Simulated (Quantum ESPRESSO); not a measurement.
# KF (Fm-3m): a volume series of phonon spectra, part 2 of 9

Which modes of KF drive its thermal expansion?

What experiment has found for this phase:
- volume expansion coefficient 104.4 1e-6/K and heat capacity C_P per formula unit 49 J/mol/K near room temperature (given in “High-Throughput Prediction of Finite-Temperature Properties using the Quasi-Harmonic Approximation”, 2016, arXiv:1603.06924)
- volume expansion coefficient 95.1 1e-6/K near room temperature (given in “Descriptors for thermal expansion in solids”, 2017, arXiv:1701.03966)

Quantum ESPRESSO 7.5; DFT LDA, scalar-relativistic, plane waves, GBRV ultrasoft pseudopotentials.

So far. Step 2 (Probe on a coarse mesh): The start is under -3.7 GPa at this level and looks like an insulator or semiconductor on this mesh.

## (3) Relaxation

Phonons are second derivatives about a minimum, so cell and atoms are relaxed first, inside the symmetry of the start.

relax.in reads:

```
 &control
    calculation='vc-relax',
    prefix='x',
    outdir='./tmp',
    pseudo_dir='./pseudo',
    tprnfor=.true.,
    tstress=.true.,
    forc_conv_thr=2.0d-05,
    etot_conv_thr=1.0d-07,
    nstep=40,
 /
 &system
    ibrav=0,
    nat=2,
    ntyp=2,
    ecutwfc=45.0,
    ecutrho=270.0,
    occupations='fixed',
    nbnd=10,
 /
 &electrons
    conv_thr=1.0d-11,
    mixing_beta=0.7,
    electron_maxstep=100,
 /
 &ions
 /
 &cell
    press_conv_thr=0.1,
 /
ATOMIC_SPECIES
 K      39.0983  K.upf
 F      18.9984  F.upf
CELL_PARAMETERS angstrom
     0.000000000    2.671850000    2.671850000
     2.671850000    0.000000000    2.671850000
     2.671850000    2.671850000    0.000000000
ATOMIC_POSITIONS crystal
 K      0.000000000   0.000000000   0.000000000
 F      0.500000000   0.500000000   0.500000000
K_POINTS automatic
 8 8 8 0 0 0
```

Started as:

```
$ OMP_NUM_THREADS=1 mpirun -n 8 pw.x -nk 8 -in relax.in > relax.out
```

Log:

```text
[banner, memory and clock lines left out]
Program PWSCF v.7.5

     Message from routine setup:
     using ibrav=0 with symmetry is DISCOURAGED, use correct ibrav instead

     G-vector sticks info

     bravais-lattice index     =            0
     lattice parameter (alat)  =       7.1405  a.u.
     unit-cell volume          =     257.4322 (a.u.)^3
     number of atoms/cell      =            2
     number of atomic types    =            2
     number of electrons       =        16.00
     number of Kohn-Sham states=           10
     kinetic-energy cutoff     =      45.0000  Ry
     charge density cutoff     =     270.0000  Ry
     scf convergence threshold =      1.0E-11
     mixing beta               =       0.7000
     number of iterations used =            8  plain     mixing
     energy convergence thresh.=      1.0E-07
     force convergence thresh. =      2.0E-05
     press convergence thresh. =      1.0E-01
     Exchange-correlation=  SLA  PZ   NOGX NOGC
                           (   1   1   0   0   0   0   0)
     nstep                     =           40

     celldm(1)=   7.140456  celldm(2)=   0.000000  celldm(3)=   0.000000
     celldm(4)=   0.000000  celldm(5)=   0.000000  celldm(6)=   0.000000

     crystal axes: (cart. coord. in units of alat)
               a(1) = (   0.000000   0.707107   0.707107 )
               a(2) = (   0.707107   0.000000   0.707107 )
               a(3) = (   0.707107   0.707107   0.000000 )

     reciprocal axes: (cart. coord. in units 2 pi/alat)
               b(1) = ( -0.707107  0.707107  0.707107 )
               b(2) = (  0.707107 -0.707107  0.707107 )
               b(3) = (  0.707107  0.707107 -0.707107 )

     PseudoPot. # 1 for K  read from file:
     ./pseudo/K.upf
     Pseudo is Ultrasoft + core correction, Zval =  9.0
     Using radial grid of  841 points,  6 beta functions with:
                l(1) =   0
                l(2) =   0
                l(3) =   1
                l(4) =   1
                l(5) =   2
                l(6) =   2
     Q(r) pseudized with  6 coefficients,  rinner =    1.500   1.500   1.500
                                                       1.500   1.500

     PseudoPot. # 2 for F  read from file:
     ./pseudo/F.upf
     Pseudo is Ultrasoft, Zval =  7.0
     Using radial grid of  799 points,  4 beta functions with:
                l(1) =   0
                l(2) =   0
                l(3) =   1
                l(4) =   1
     Q(r) pseudized with  8 coefficients,  rinner =    0.950   0.950   0.950

     atomic species   valence    mass     pseudopotential
     K                 9.00    39.09830     K ( 1.00)
     F                 7.00    18.99840     F ( 1.00)

     48 Sym. Ops., with inversion, found

   Cartesian axes

     site n.     atom                  positions (alat units)
         1        K      tau(   1) = (   0.0000000   0.0000000   0.0000000  )
         2        F      tau(   2) = (   0.7071068   0.7071068   0.7071068  )

     number of k points=    29
                       cart. coord. in units 2pi/alat
        k(    1) = (   0.0000000   0.0000000   0.0000000), wk =   0.0039062
        k(    2) = (   0.0883883   0.0883883  -0.0883883), wk =   0.0312500
        k(    3) = (   0.1767767   0.1767767  -0.1767767), wk =   0.0312500
        k(    4) = (   0.2651650   0.2651650  -0.2651650), wk =   0.0312500
        k(    5) = (  -0.3535534  -0.3535534   0.3535534), wk =   0.0156250
        k(    6) = (   0.1767767   0.0000000   0.0000000), wk =   0.0234375
        k(    7) = (   0.2651650   0.0883883  -0.0883883), wk =   0.0937500
        k(    8) = (   0.3535534   0.1767767  -0.1767767), wk =   0.0937500
        k(    9) = (  -0.2651650  -0.4419417   0.4419417), wk =   0.0937500
        k(   10) = (  -0.1767767  -0.3535534   0.3535534), wk =   0.0937500
        k(   11) = (  -0.0883883  -0.2651650   0.2651650), wk =   0.0937500
        k(   12) = (   0.0000000  -0.1767767   0.1767767), wk =   0.0468750
        k(   13) = (   0.3535534   0.0000000   0.0000000), wk =   0.0234375
        k(   14) = (   0.4419417   0.0883883  -0.0883883), wk =   0.0937500
        k(   15) = (  -0.1767767  -0.5303301   0.5303301), wk =   0.0937500
        k(   16) = (  -0.0883883  -0.4419417   0.4419417), wk =   0.0937500
[...]
Dense  grid:    19339 G-vectors     FFT dimensions: (  40,  40,  40)

     Smooth grid:    10489 G-vectors     FFT dimensions: (  32,  32,  32)

     Initial potential from superposition of free atoms

     starting charge      15.4972, renormalised to      16.0000
     Starting wfcs are   12 randomized atomic wfcs

     per-process dynamical memory:    23.4 Mb

     Self-consistent Calculation

     iteration #  1     ecut=    45.00 Ry     beta= 0.70
     Davidson diagonalization with overlap
     ethr =  1.00E-02,  avg # of iterations =  6.6

     Threshold (ethr) on eigenvalues was too large:
     Diagonalizing with lowered threshold

     Davidson diagonalization with overlap
     ethr =  9.46E-04,  avg # of iterations =  2.7

     total energy              =    -105.71838419 Ry
     estimated scf accuracy    <       0.12287708 Ry

     iteration #  2     ecut=    45.00 Ry     beta= 0.70
     Davidson diagonalization with overlap
     ethr =  7.68E-04,  avg # of iterations =  3.8

     total energy              =    -105.74373440 Ry
     estimated scf accuracy    <       0.08925421 Ry

     iteration #  3     ecut=    45.00 Ry     beta= 0.70
     Davidson diagonalization with overlap
     ethr =  5.58E-04,  avg # of iterations =  2.3

     total energy              =    -105.76548712 Ry
     estimated scf accuracy    <       0.00312045 Ry

     iteration #  4     ecut=    45.00 Ry     beta= 0.70
     Davidson diagonalization with overlap
     ethr =  1.95E-05,  avg # of iterations =  7.3

     total energy              =    -105.76682985 Ry
     estimated scf accuracy    <       0.00022156 Ry

     iteration #  5     ecut=    45.00 Ry     beta= 0.70
     Davidson diagonalization with overlap
     ethr =  1.38E-06,  avg # of iterations =  5.9

     total energy              =    -105.76694387 Ry
     estimated scf accuracy    <       0.00004536 Ry

     iteration #  6     ecut=    45.00 Ry     beta= 0.70
     Davidson diagonalization with overlap
     ethr =  2.83E-07,  avg # of iterations =  2.2

     total energy              =    -105.76695412 Ry
     estimated scf accuracy    <       0.00000025 Ry

     iteration #  7     ecut=    45.00 Ry     beta= 0.70
     Davidson diagonalization with overlap
     ethr =  1.55E-09,  avg # of iterations =  7.1

     total energy              =    -105.76695539 Ry
[...]
l(5) =   2
                l(6) =   2
     Q(r) pseudized with  6 coefficients,  rinner =    1.500   1.500   1.500
[...]
PseudoPot. # 2 for F  read from file:
     ./pseudo/F.upf
     Pseudo is Ultrasoft, Zval =  7.0
     Using radial grid of  799 points,  4 beta functions with:
                l(1) =   0
                l(2) =   0
                l(3) =   1
                l(4) =   1
     Q(r) pseudized with  8 coefficients,  rinner =    0.950   0.950   0.950

     atomic species   valence    mass     pseudopotential
     K                 9.00    39.09830     K ( 1.00)
     F                 7.00    18.99840     F ( 1.00)

     48 Sym. Ops., with inversion, found

   Cartesian axes

     site n.     atom                  positions (alat units)
         1        K      tau(   1) = (   0.0000000  -0.0000000   0.0000000  )
         2        F      tau(   2) = (   0.6827036   0.6827036   0.6827036  )

     number of k points=    29
                       cart. coord. in units 2pi/alat
[...]
k(   22) = (   0.3661911   0.1830956   0.0000000), wk =   0.0937500
        k(   23) = (  -0.2746433  -0.4577389   0.6408345), wk =   0.1875000
        k(   24) = (  -0.1830956  -0.3661911   0.5492867), wk =   0.0937500
        k(   25) = (  -0.1830956  -0.5492867   0.7323822), wk =   0.0937500
        k(   26) = (  -0.0915478  -0.4577389   0.6408345), wk =   0.1875000
        k(   27) = (  -0.0000000  -0.3661911   0.5492867), wk =   0.0937500
        k(   28) = (  -0.7323822   0.1830956   0.0000000), wk =   0.0468750
        k(   29) = (  -0.7323822   0.3661911   0.0000000), wk =   0.0234375

     Dense  grid:    17261 G-vectors     FFT dimensions: (  40,  40,  40)

     Smooth grid:     9409 G-vectors     FFT dimensions: (  30,  30,  30)

     Initial potential from superposition of free atoms

     starting charge      15.4972, renormalised to      16.0000
     Starting wfcs are   12 randomized atomic wfcs

     per-process dynamical memory:    31.8 Mb

     Self-consistent Calculation

[...]
c_bands:  1 eigenvalues not converged
     c_bands:  1 eigenvalues not converged
     c_bands:  1 eigenvalues not converged
[...]
total energy              =    -105.77028296 Ry
[...]
iteration # 21     ecut=    45.00 Ry     beta= 0.70
     Davidson diagonalization with overlap
     ethr =  1.00E-13,  avg # of iterations =  1.0

     total energy              =    -105.77028296 Ry
     estimated scf accuracy    <          1.3E-12 Ry

     iteration # 22     ecut=    45.00 Ry     beta= 0.70
     Davidson diagonalization with overlap
     ethr =  1.00E-13,  avg # of iterations =  1.0

     total energy              =    -105.77028296 Ry
     estimated scf accuracy    <          2.4E-13 Ry

     iteration # 23     ecut=    45.00 Ry     beta= 0.70
     Davidson diagonalization with overlap
     ethr =  1.00E-13,  avg # of iterations =  1.0

     total energy              =    -105.77028296 Ry
     estimated scf accuracy    <          6.7E-13 Ry

     iteration # 24     ecut=    45.00 Ry     beta= 0.70
     Davidson diagonalization with overlap
     ethr =  1.00E-13,  avg # of iterations =  2.0

     total energy              =    -105.77028296 Ry
     estimated scf accuracy    <          3.9E-12 Ry

     iteration # 25     ecut=    45.00 Ry     beta= 0.70
     Davidson diagonalization with overlap
     ethr =  1.00E-13,  avg # of iterations =  1.0

     total energy              =    -105.77028296 Ry
     estimated scf accuracy    <          4.6E-12 Ry

     iteration # 26     ecut=    45.00 Ry     beta= 0.70
     Davidson diagonalization with overlap
     ethr =  1.00E-13,  avg # of iterations =  1.0

     total energy              =    -105.77028296 Ry
     estimated scf accuracy    <          3.0E-12 Ry

     iteration # 27     ecut=    45.00 Ry     beta= 0.70
     Davidson diagonalization with overlap
     ethr =  1.00E-13,  avg # of iterations =  1.0

     total energy              =    -105.77028296 Ry
     estimated scf accuracy    <          1.1E-12 Ry

     iteration # 28     ecut=    45.00 Ry     beta= 0.70
     Davidson diagonalization with overlap
     ethr =  1.00E-13,  avg # of iterations =  1.0

     End of self-consistent calculation

          k = 0.0000 0.0000 0.0000 (  1243 PWs)   bands (ev):

[...]
k = 0.0915 0.0915-0.0915 (  1209 PWs)   bands (ev):

[...]
k = 0.1831 0.1831-0.1831 (  1185 PWs)   bands (ev):

[...]
k = 0.2746 0.2746-0.2746 (  1170 PWs)   bands (ev):

[...]
k = 0.1831-0.0000 0.0000 (  1195 PWs)   bands (ev):

[...]
k = 0.2746 0.0915-0.0915 (  1185 PWs)   bands (ev):

[...]
k = 0.3662 0.1831-0.1831 (  1174 PWs)   bands (ev):

[...]
k = 0.3662-0.0000 0.0000 (  1198 PWs)   bands (ev):

[...]
k = 0.4577 0.0915-0.0915 (  1185 PWs)   bands (ev):

[...]
k =-0.0000-0.3662 0.3662 (  1171 PWs)   bands (ev):

[...]
k = 0.5493 0.0000-0.0000 (  1190 PWs)   bands (ev):

[...]
k =-0.0915-0.6408 0.6408 (  1178 PWs)   bands (ev):

[...]
k =-0.0000-0.5493 0.5493 (  1172 PWs)   bands (ev):

[...]
k =-0.7324 0.0000-0.0000 (  1162 PWs)   bands (ev):

[...]
k = 0.3662 0.1831 0.0000 (  1188 PWs)   bands (ev):

   -23.4422 -16.5444  -7.1349  -7.1182  -6.9644   1.1934   1.5660   1.7778
    10.5677  11.2516

          k =-0.2746-0.4577 0.6408 (  1179 PWs)   bands (ev):

   -23.3959 -16.5733  -7.2855  -7.1937  -6.9809   1.1722   1.4588   1.6834
    11.2242  11.6826

          k =-0.1831-0.3662 0.5493 (  1176 PWs)   bands (ev):

   -23.3764 -16.5854  -7.3502  -7.2211  -6.9887   1.1608   1.5052   1.5546
    11.3755  12.1296

          k =-0.1831-0.5493 0.7324 (  1183 PWs)   bands (ev):

   -23.3827 -16.5410  -7.4664  -7.2415  -7.0714   1.4337   1.5990   1.7783
    10.5817  11.9168

          k =-0.0915-0.4577 0.6408 (  1176 PWs)   bands (ev):

   -23.3633 -16.5523  -7.5172  -7.3292  -7.0315   1.3611   1.6525   1.6937
    11.0316  12.2856

          k =-0.0000-0.3662 0.5493 (  1184 PWs)   bands (ev):

   -23.3688 -16.5657  -7.4200  -7.3326  -6.9960   1.2475   1.5379   1.7250
    11.6089  11.7395

          k =-0.7324 0.1831 0.0000 (  1176 PWs)   bands (ev):

   -23.3596 -16.5258  -7.6637  -7.2924  -7.1079   1.5735   1.7126   1.7860
    10.3351  13.0218

          k =-0.7324 0.3662 0.0000 (  1176 PWs)   bands (ev):

   -23.3565 -16.5474  -7.4810  -7.4810  -7.0003   1.3279   1.7294   1.7294
    11.6463  11.6463

     highest occupied, lowest unoccupied level (ev):     1.8457    8.2064

!    total energy              =    -105.77028296 Ry
     estimated scf accuracy    <          2.0E-14 Ry

     The total energy is the sum of the following terms:
     one-electron contribution =     -39.77934139 Ry
     hartree contribution      =      27.41609402 Ry
     xc contribution           =     -18.18998518 Ry
     ewald contribution        =     -75.21705042 Ry

     convergence has been achieved in  28 iterations

     Forces acting on atoms (cartesian axes, Ry/au):

     atom    1 type  1   force =     0.00000000   -0.00000000    0.00000000
     atom    2 type  2   force =    -0.00000000    0.00000000   -0.00000000

     Total force =     0.000000     Total SCF correction =     0.000000

     Computing stress (Cartesian axis) and pressure

          total   stress  (Ry/bohr**3)                   (kbar)     P=       -2.46
  -0.00001670  -0.00000000  -0.00000000           -2.46       -0.00       -0.00
  -0.00000000  -0.00001670   0.00000000           -0.00       -2.46        0.00
  -0.00000000   0.00000000  -0.00001670           -0.00        0.00       -2.46

     XML data file, charge density, pseudopotentials, collected wavefunctions
```

Elapsed: 15 s, on 8 MPI ranks of Intel Xeon at 2.70GHz, shared host.

Relaxation path:

```tsv
step	energy less that of the first step (eV)	largest force (eV/Å)	volume (Å³)
1	0.0000	0.0000	38.15
2	-0.0160	0.0000	37.41
3	-0.0345	0.0000	36.33
4	-0.0486	0.0000	34.75
5	-0.0493	0.0000	34.29
6	-0.0493	0.0000	34.33
7	-0.0493	0.0000	34.33
8	-0.0453	0.0000	34.33
```

```tsv
conventional cell, symmetrised	before	after	change
a (Å)	5.344	5.159	-3.5 %
b (Å)	5.344	5.159	-3.5 %
c (Å)	5.344	5.159	-3.5 %
volume (Å³/atom)	19.07	17.17	-10.0 %
```

The relaxed structure:

```
K F
1.0
     0.00000    2.57964    2.57964
     2.57964    0.00000    2.57964
     2.57964    2.57964    0.00000
K F
1 1
Direct
  0.00000 0.00000 0.00000
  0.50000 0.50000 0.50000
```

This step gave:

```
volume per atom   : 17.17 Å³
pressure          : -0.246 GPa
gap on the k-mesh : 6.361 eV
```

After the last step pw.x solved the final cell once more on a basis chosen for it, which moves the energy without moving the atoms.

(Continued in part 3 of 9.)

[Logs are printed without paths, hosts, clocks, repeated set-up lines and the standing remarks that a program may print on its own settings, such as how far it seeks lower states.]

[Hosts, paths, dates, database ids (printed as entryN), source tags and the programs' standing remarks are cut or masked in the printed files.]

[A step with changed settings may run another functional than the one named; its input shows which.]

[Of the runs on displaced cells, only some may be shown.]
